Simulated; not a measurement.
Input of a run:

The input input.yaml:

```yaml
crystal:
  lattice:
    - [3.412, 0.0, 0.0]
    - [-1.706, 2.9548786777, 0.0]
    - [0.0, 0.0, 5.695]
  atoms:
    - { symbol: Ti, position: [0.0, 0.0, 0.0] }
    - { symbol: S, position: [0.6666666667, 0.3333333333, 0.75] }
    - { symbol: S, position: [0.3333333333, 0.6666666667, 0.25] }
kpoints:
  mp_grid: { grid: [9, 9, 5] }
scf:
  occupations: { method: fermi_dirac, width: 0.05 }
hamiltonian:
  xc: pbesol
  pseudopotentials: { kind: all_electron, lapw: { basis_error: 0.002 } }
  hubbard:
    sites: [{ species: Ti, l: d, u_eff: 4 }]
    double_counting: fll
    projectors: ortho-atomic
output:
  forces: true
  stress: true
  eigenvalues: true
  dos: { projected: false, de: 0.1, e_range: [-10, 6] }
```

Potentials or basis: all-electron LAPW, scalar-relativistic.

The run is started by

```sh
$ dft run input.yaml --threads 2 --pin off --max-ram 8192MiB --backend cpu --events-out ev --progress --plain --runs-dir out
```

Predict the band gap on the k mesh.

0.45 eV, indirect (least direct gap 0.91 eV).

What does it give for the pressure?

0.6 GPa.

Predict the largest force.

0.147 eV/Å.

States per cell in windows of 1 eV (zero at the valence-band top; states under -8 eV left out):
```csv
from (eV),total
-8.0,0.00
-7.0,0.00
-6.0,0.26
-5.0,2.78
-4.0,2.09
-3.0,3.84
-2.0,2.38
-1.0,0.65
0.0,0.61
1.0,3.58
2.0,3.35
3.0,0.47
4.0,0.00
5.0,0.00
```

Caveat: an odd mesh through Γ misses points on the zone boundary, where band edges often lie; the density of states is complete only up to the lowest level of the last band computed.

Cost: the run behind this (3 atoms in its input) took 11 s of wall time on 2 threads of Arm Neoverse V1, with a peak memory of 0.37 GiB. The host was shared, and the program was a development build.
